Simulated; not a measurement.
Runs of the program on GdZn. Symmetry: Pm-3m, No. 221, cubic system. Conventional cell: a = 3.618 Å, b = 3.618 Å, c = 3.618 Å, α = 90.00°, β = 90.00°, γ = 90.00°. Around Gd (site symmetry m-3m) lie 8 Zn at 3.13 Å. Around Zn (site symmetry m-3m) lie 8 Gd at 3.13 Å.

| spin | fixed moment (μB) | pressure (GPa) | moment (μB) |
| --- | --- | --- | --- |
| collinear, ferromagnetic start | 1.8 | 0.4 | 1.80 |
| collinear, ferromagnetic start | 10.5 | 4.4 | 10.50 |
| collinear, ferromagnetic start | 7.0 | (c) | 7.00 |
| collinear, program default start | 0.0 | -4.0 | 0.00 |
| collinear, ferromagnetic start | 3.5 | 2.1 | 3.50 |
| collinear, ferromagnetic start | 8.8 | -1.6 | 8.80 |
| collinear, ferromagnetic start | 14.0 | (a) | 14.00 |
| collinear, ferromagnetic start | 5.2 | (b) | 5.20 |

Alike in all rows: task single point; level PBEsol; potentials or basis built-in PAW; cell as given; k mesh 6 × 6 × 6; cutoff (eV) 420; smearing fermi-dirac 0.05 eV.

Fill in the values left out.

(a) 20.8; (b) -1.0; (c) -3.3.

Caveats: the total moment is fixed, so each spin has its own Fermi level; the PAW data sets come from PBE, with cores solved anew for the run's functional, which leaves a small shift of forces and pressure; the thresholds are loose for stress.

Run times: 8 timed runs behind this (PBEsol single point; inputs of 2 atoms) took 2.2 to 6.2 s of wall time each (median 2.7 s), on 2 threads of Arm Neoverse V1. Launch command: `dft run input.yaml --threads 2 --pin off --max-ram 5632MiB --backend cpu --events-out ev --progress --plain --runs-dir out`. The hosts were shared with other jobs. The program was a development build.
